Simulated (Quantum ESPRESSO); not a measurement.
# TiS2 in Quantum ESPRESSO: further runs, part 2 of 2

Quantum ESPRESSO 7.5. Earlier steps stand in the parts before.

## 3. Work function, PBE

Input file pw.in:

```
&CONTROL
  calculation = 'scf'
  prefix = 'pwscf'
  outdir = './tmp'
  pseudo_dir = './pseudo'
  tprnfor = .true.
  disk_io = 'low'
/
&SYSTEM
  ibrav = 0
  celldm(1) = 8
  nat = 6
  ntyp = 2
  ecutwfc = 90
  nbnd = 33
  occupations = 'smearing'
  smearing = 'fd'
  degauss = 0.00367493
/
&ELECTRONS
  conv_thr = 6d-09
  electron_maxstep = 150
  mixing_beta = 0.3
  mixing_mode = 'local-TF'
/
ATOMIC_SPECIES
S     32.0600 S.upf
Ti    47.8670 Ti.upf
CELL_PARAMETERS alat
  0.8059683274103  -0.0000000000000   0.0000000000000
 -0.4029841637049   0.6979890461828   0.0000000000000
  0.0000000000000   0.0000000000000   5.5611096611253
ATOMIC_POSITIONS crystal
S      0.6666666667    0.3333333334    0.3185727939
Ti     0.0000000000    0.0000000000    0.3790485293
S      0.3333333333    0.6666666666    0.4395242646
S      0.6666666667    0.3333333334    0.5604757354
Ti     0.0000000000    0.0000000000    0.6209514707
S      0.3333333333    0.6666666666    0.6814272061
K_POINTS automatic
9 9 1 0 0 0
```

Input file pp_density.in:

```
&INPUTPP
  prefix = 'pwscf'
  outdir = './tmp'
  filplot = 'density.dat'
  plot_num = 0
/
&PLOT
  nfile = 1
  filepp(1) = 'density.dat'
  iflag = 3
  output_format = 6
  fileout = 'density.cube'
/
```

Input file pp_potential.in:

```
&INPUTPP
  prefix = 'pwscf'
  outdir = './tmp'
  filplot = 'potential.dat'
  plot_num = 11
/
&PLOT
  nfile = 1
  filepp(1) = 'potential.dat'
  iflag = 3
  output_format = 6
  fileout = 'potential.cube'
/
```

Input file pp_elf.in:

```
&INPUTPP
  prefix = 'pwscf'
  outdir = './tmp'
  filplot = 'elf.dat'
  plot_num = 8
/
&PLOT
  nfile = 1
  filepp(1) = 'elf.dat'
  iflag = 3
  output_format = 6
  fileout = 'elf.cube'
/
```

Potentials or basis: PseudoDojo 0.5 SR PBE stringent.

The run is started by

```bash
> OMP_NUM_THREADS=1 mpirun -n 2 pw.x -nk 2 -in pw.in > pw.out
> OMP_NUM_THREADS=1 mpirun -n 1 pp.x -in pp_density.in > pp_density.out
> OMP_NUM_THREADS=1 mpirun -n 1 pp.x -in pp_potential.in > pp_potential.out
> OMP_NUM_THREADS=1 mpirun -n 1 pp.x -in pp_elf.in > pp_elf.out
```

pw.out:

```text
This program is part of the open-source Quantum ESPRESSO suite
     for quantum simulation of materials; please cite
         "P. Giannozzi et al., J. Phys.:Condens. Matter 21 395502 (2009);
         "P. Giannozzi et al., J. Phys.:Condens. Matter 29 465901 (2017);
         "P. Giannozzi et al., J. Chem. Phys. 152 154105 (2020);
     in publications or presentations arising from this work. More details at

     Message from routine setup:
     using ibrav=0 with symmetry is DISCOURAGED, use correct ibrav instead

     K-points division:     npool     =       2
     Subspace diagonalization in iterative solution of the eigenvalue problem:
     a serial algorithm will be used

     G-vector sticks info
     --------------------
     sticks:   dense  smooth     PW     G-vecs:    dense   smooth      PW
     Sum        1039    1039    301               185063   185063   28223

     Using Slab Decomposition

     bravais-lattice index     =            0
     lattice parameter (alat)  =       8.0000  a.u.
     unit-cell volume          =    1601.7621 (a.u.)^3
     number of atoms/cell      =            6
     number of atomic types    =            2
     number of electrons       =        48.00
     number of Kohn-Sham states=           33
     kinetic-energy cutoff     =      90.0000  Ry
     charge density cutoff     =     360.0000  Ry
     scf convergence threshold =      6.0E-09
     mixing beta               =       0.3000
     number of iterations used =            8  local-TF  mixing
     Exchange-correlation= PBE
                           (   1   4   3   4   0   0   0)

     celldm(1)=   8.000000  celldm(2)=   0.000000  celldm(3)=   0.000000
     celldm(4)=   0.000000  celldm(5)=   0.000000  celldm(6)=   0.000000

     crystal axes: (cart. coord. in units of alat)
               a(1) = (   0.805968  -0.000000   0.000000 )
               a(2) = (  -0.402984   0.697989   0.000000 )
               a(3) = (   0.000000   0.000000   5.561110 )

     reciprocal axes: (cart. coord. in units 2 pi/alat)
               b(1) = (  1.240744  0.716344 -0.000000 )
               b(2) = (  0.000000  1.432687 -0.000000 )
               b(3) = ( -0.000000 -0.000000  0.179820 )

     PseudoPot. # 1 for S  read from file:
     S.upf
     Pseudo is Norm-conserving + core correction, Zval =  6.0
     Generated using ONCVPSP code by D. R. Hamann
     Using radial grid of 1148 points,  6 beta functions with:
                l(1) =   0
                l(2) =   0
                l(3) =   1
                l(4) =   1
                l(5) =   2
                l(6) =   2

     PseudoPot. # 2 for Ti read from file:
     Ti.upf
     Pseudo is Norm-conserving + core correction, Zval = 12.0
     Generated using ONCVPSP code by D. R. Hamann
     Using radial grid of 1586 points,  6 beta functions with:
                l(1) =   0
                l(2) =   0
                l(3) =   1
                l(4) =   1
                l(5) =   2
                l(6) =   2

     atomic species   valence    mass     pseudopotential
     S                 6.00    32.06000     S ( 1.00)
     Ti               12.00    47.86700     Ti( 1.00)

     12 Sym. Ops., with inversion, found

   Cartesian axes

     site n.     atom                  positions (alat units)
         1        S      tau(   1) = (   0.4029842   0.2326630   1.7716182  )
         2        Ti     tau(   2) = (   0.0000000   0.0000000   2.1079304  )
         3        S      tau(   3) = (   0.0000000   0.4653260   2.4442426  )
         4        S      tau(   4) = (   0.4029842   0.2326630   3.1168670  )
         5        Ti     tau(   5) = (   0.0000000   0.0000000   3.4531792  )
         6        S      tau(   6) = (   0.0000000   0.4653260   3.7894914  )

     number of k points=    12  Fermi-Dirac smearing, width (Ry)=  0.0037
                       cart. coord. in units 2pi/alat
        k(    1) = (   0.0000000   0.0000000   0.0000000), wk =   0.0246914
        k(    2) = (   0.0000000   0.1591875   0.0000000), wk =   0.1481481
        k(    3) = (   0.0000000   0.3183749   0.0000000), wk =   0.1481481
        k(    4) = (   0.0000000   0.4775624   0.0000000), wk =   0.1481481
        k(    5) = (   0.0000000   0.6367499   0.0000000), wk =   0.1481481
        k(    6) = (   0.1378604   0.2387812   0.0000000), wk =   0.1481481
        k(    7) = (   0.1378604   0.3979687   0.0000000), wk =   0.2962963
        k(    8) = (   0.1378604   0.5571561   0.0000000), wk =   0.2962963
        k(    9) = (   0.1378604   0.7163436   0.0000000), wk =   0.1481481
        k(   10) = (   0.2757208   0.4775624   0.0000000), wk =   0.1481481
        k(   11) = (   0.2757208   0.6367499   0.0000000), wk =   0.2962963
        k(   12) = (   0.4135812   0.7163436   0.0000000), wk =   0.0493827

     Dense  grid:   185063 G-vectors     FFT dimensions: (  40,  40, 270)

     Initial potential from superposition of free atoms

     starting charge      47.9967, renormalised to      48.0000

     negative rho (up, down):  8.149E-06 0.000E+00
     Starting wfcs are   36 randomized atomic wfcs

     Self-consistent Calculation

     iteration #  1     ecut=    90.00 Ry     beta= 0.30
     Davidson diagonalization with overlap
     ethr =  1.00E-02,  avg # of iterations =  2.2

     total energy              =    -326.03020258 Ry
     estimated scf accuracy    <       0.52603082 Ry

     iteration #  2     ecut=    90.00 Ry     beta= 0.30
     Davidson diagonalization with overlap
     ethr =  1.10E-03,  avg # of iterations =  1.4

     total energy              =    -326.00687978 Ry
     estimated scf accuracy    <       0.19543263 Ry

     iteration #  3     ecut=    90.00 Ry     beta= 0.30
     Davidson diagonalization with overlap
     ethr =  4.07E-04,  avg # of iterations =  3.2

     total energy              =    -326.02042517 Ry
     estimated scf accuracy    <       0.07118642 Ry

     iteration #  4     ecut=    90.00 Ry     beta= 0.30
     Davidson diagonalization with overlap
     ethr =  1.48E-04,  avg # of iterations =  2.3

     total energy              =    -326.01273017 Ry
     estimated scf accuracy    <       0.07404381 Ry

     iteration #  5     ecut=    90.00 Ry     beta= 0.30
     Davidson diagonalization with overlap
     ethr =  1.48E-04,  avg # of iterations =  2.2
[... 95 lines left out ...]
     iteration # 17     ecut=    90.00 Ry     beta= 0.30
     Davidson diagonalization with overlap
     ethr =  1.46E-10,  avg # of iterations =  4.4

     negative rho (up, down):  6.664E-06 0.000E+00

     total energy              =    -326.02202422 Ry
     estimated scf accuracy    <       0.00000011 Ry

     iteration # 18     ecut=    90.00 Ry     beta= 0.30
     Davidson diagonalization with overlap
     ethr =  1.46E-10,  avg # of iterations =  2.2

     negative rho (up, down):  1.046E-06 0.000E+00

     total energy              =    -326.02202422 Ry
     estimated scf accuracy    <       0.00000002 Ry

     iteration # 19     ecut=    90.00 Ry     beta= 0.30
     Davidson diagonalization with overlap
     ethr =  3.44E-11,  avg # of iterations =  2.2

     End of self-consistent calculation

          k = 0.0000 0.0000 0.0000 ( 23127 PWs)   bands (ev):

   -56.8989 -56.8989 -33.1340 -33.1339 -33.0868 -33.0868 -33.0868 -33.0868
   -12.8779 -12.6740 -11.6873 -11.4086  -4.2228  -3.4584  -1.9771  -1.9771
    -1.9541  -1.9541  -1.1021   0.0425   0.7340   0.7340   0.8224   0.8224
     1.2486   1.2486   1.2572   1.2572   1.7920   2.1324   4.3098   4.3098
     4.4582

          k = 0.0000 0.1592 0.0000 ( 23091 PWs)   bands (ev):

   -56.8975 -56.8975 -33.1310 -33.1310 -33.1018 -33.1018 -33.0902 -33.0902
   -12.7360 -12.5344 -11.6328 -11.3708  -4.0631  -3.3246  -2.4471  -2.2658
    -1.9344  -1.9014  -0.6704  -0.3316  -0.2066   0.1813   0.1950   0.2731
     1.4105   1.4243   1.7634   1.7836   2.0392   2.3862   3.9232   4.0078
     4.1916

          k = 0.0000 0.3184 0.0000 ( 23083 PWs)   bands (ev):

   -56.8940 -56.8940 -33.1399 -33.1399 -33.1234 -33.1233 -33.0988 -33.0988
   -12.3459 -12.1541 -11.4880 -11.2745  -3.6777  -3.0971  -3.0107  -2.6694
    -1.8623  -1.8450  -1.8056  -1.6861  -0.4173  -0.3875  -0.2782   0.0731
     1.2150   1.2829   2.1854   2.2288   2.3477   2.6212   3.5842   3.8888
     4.0739

          k = 0.0000 0.4776 0.0000 ( 23097 PWs)   bands (ev):

   -56.8900 -56.8900 -33.1826 -33.1826 -33.1149 -33.1149 -33.1086 -33.1086
   -11.8291 -11.6633 -11.3045 -11.1644  -3.7733  -3.5817  -3.2311  -2.9446
    -2.6787  -2.0925  -1.8844  -1.8028  -0.9261  -0.6565  -0.5240  -0.4169
     0.9658   1.0845   2.2897   2.3287   2.5350   2.7135   3.9780   4.1433
     4.3532
[... 43 lines left out ...]
   -56.8882 -56.8882 -33.1845 -33.1845 -33.1300 -33.1300 -33.1110 -33.1110
   -11.5760 -11.4265 -11.2186 -11.1216  -3.5941  -3.4896  -3.3368  -3.2489
    -2.4300  -2.1453  -2.0119  -1.8998  -1.7800  -1.7087  -0.8166  -0.7686
     1.6827   1.7406   2.1153   2.3360   2.5305   2.5349   3.5170   3.6634
     4.4567

          k = 0.2757 0.6367 0.0000 ( 23080 PWs)   bands (ev):

   -56.8863 -56.8863 -33.1940 -33.1940 -33.1465 -33.1465 -33.1070 -33.1069
   -11.2525 -11.1538 -11.0911 -11.0678  -3.8899  -3.8582  -3.4727  -3.2597
    -2.5347  -2.4447  -2.0373  -1.9780  -1.8459  -1.5763  -1.3332  -1.1785
     1.7043   1.8138   2.2746   2.4123   2.4454   2.5037   3.6761   3.8353
     4.3583

          k = 0.4136 0.7163 0.0000 ( 23100 PWs)   bands (ev):

   -56.8856 -56.8856 -33.1748 -33.1748 -33.1748 -33.1748 -33.1055 -33.1055
   -11.1109 -11.1109 -11.0337 -11.0337  -3.5133  -3.5133  -3.3871  -3.3104
    -3.3104  -3.1432  -2.0282  -1.7315  -1.7315  -1.7010  -1.5087  -1.5087
     1.9269   1.9360   2.3134   2.3134   2.4755   2.4755   3.8714   3.8714
     4.2122

     the Fermi energy is     0.7777 ev

!    total energy              =    -326.02202423 Ry
     estimated scf accuracy    <          1.2E-09 Ry
     smearing contrib. (-TS)   =      -0.00068280 Ry
     internal energy E=F+TS    =    -326.02134143 Ry

     The total energy is F=E-TS. E is the sum of the following terms:
     one-electron contribution =   -1952.21478065 Ry
     hartree contribution      =     979.50426717 Ry
     xc contribution           =     -59.95018397 Ry
     ewald contribution        =     706.63935601 Ry

     convergence has been achieved in  19 iterations

     Forces acting on atoms (cartesian axes, Ry/au):

     atom    1 type  1   force =     0.00000000   -0.00000000    0.00042352
     atom    2 type  2   force =     0.00000000    0.00000000   -0.00000264
     atom    3 type  1   force =     0.00000000   -0.00000000   -0.00595128
     atom    4 type  1   force =     0.00000000    0.00000000    0.00595128
     atom    5 type  2   force =     0.00000000   -0.00000000    0.00000264
     atom    6 type  1   force =     0.00000000   -0.00000000   -0.00042352

     Total force =     0.008438     Total SCF correction =     0.000070

=------------------------------------------------------------------------------=
   JOB DONE.
=------------------------------------------------------------------------------=
```

Wall time 2.5 min (2 MPI ranks of Intel Xeon Platinum 8488C (Sapphire Rapids), shared host); peak memory 0.8 GiB.

What came out:

```yaml
Free_energy: -4435.7556 eV
Largest_force: 0.153 eV/Å
Band_gap_on_the_k_mesh: none (metal or under the smearing width)
Work_function_of_the_upper_face: 5.82 eV
Work_function_of_the_lower_face: 5.82 eV
```

Forces in eV/Å, atoms in the order of the input:
```
S    0.000  0.000  0.011
Ti   0.000  0.000  0.000
S    0.000  0.000 -0.153
S    0.000  0.000  0.153
Ti   0.000  0.000  0.000
S    0.000  0.000 -0.011
```
